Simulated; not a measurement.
## Property card for VRu

Computed with DFT r2SCAN, scalar-relativistic, plane waves, PAW.

Settings: cutoff 500 eV, Γ-centred mesh 14×14×14 on the computed 2-atom cell, Gaussian smearing of 0.10 eV; collinear spin from starting moments 1.02 -0.23 μB.

The structure is relaxed at this level of theory with its symmetry kept. Whether it is the stable form of this composition wasn't checked.

```
V Ru
1.0
     2.99643    0.00000    0.00000
     0.00000    2.99643    0.00000
     0.00000    0.00000    2.99643
V Ru
1 1
Direct
  0.50000 0.50000 0.50000
  0.00000 0.00000 0.00000
```

- Space group: Pm-3m (No. 221)
- Volume per atom: 13.45 Å³
- Formation energy from the elements' standard states (uncorrected): -0.311 eV/atom
- Generalised Kohn–Sham band gap: none (metal)
- Density of states at the Fermi level: 1.97 states/eV per cell
- Löwdin character within 0.5 eV of the Fermi level: V 3d 64 %, Ru 4d 32 %
- Bulk modulus: 249 GPa
- Its pressure derivative: 4.8
- Bader charges (e): V (1 in the cell) 1.12, Ru (1 in the cell) -1.12
- Total moment: 0.81 μB per cell
- Site moments (μB; atoms counted from 1 over the whole cell): V (atom 1) 0.93, Ru (atom 2) -0.21

The state reached may not be the lowest one.

Only this magnetic start was tried.

Cost: 6 runs of about 4.9 core-minutes in all, on Arm Neoverse V1 (shared hosts).